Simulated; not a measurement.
# Re3B (Cmcm)

These are results of an electronic-structure code, DFT PBE, scalar-relativistic, plane waves, PAW, not measurements.

Cutoff 420 eV; k points 12×12×6 on the computed 8-atom cell (Γ-centred); Gaussian smearing, width 0.10 eV; no spin polarisation.

The structure is relaxed at this level of theory with its symmetry kept. Whether it is the stable form of this composition wasn't checked.

The structure is orthorhombic, space group Cmcm (No. 63). Conventional cell: a = 2.904 Å, b = 9.396 Å, c = 7.341 Å, α = 90.00°, β = 90.00°, γ = 90.00°. Re (site symmetry m2m) has 2 B at 2.22 Å as nearest neighbours. Around Re (site symmetry m) lie 2 B at 2.25 Å. B (site symmetry m2m) has 6 Re at 2.22 to 2.25 Å as nearest neighbours.

* Volume per atom: 12.52 Å³
* Formation energy from the elements' standard states (uncorrected): -0.207 eV/atom
* Kohn–Sham band gap: none (metal)
* Density of states at the Fermi level: 4.88 states/eV per cell
* Löwdin character within 0.5 eV of the Fermi level: Re 5d 92 %
* Bader charges (e): Re (2 in the cell) 0.18, Re (4 in the cell) 0.18, B (2 in the cell) -0.55

Spin-orbit coupling is left out, which matters for the bands of heavy elements.

Cost: 1 run of about 5.7 core-minutes, on Arm Neoverse V2 (shared hosts).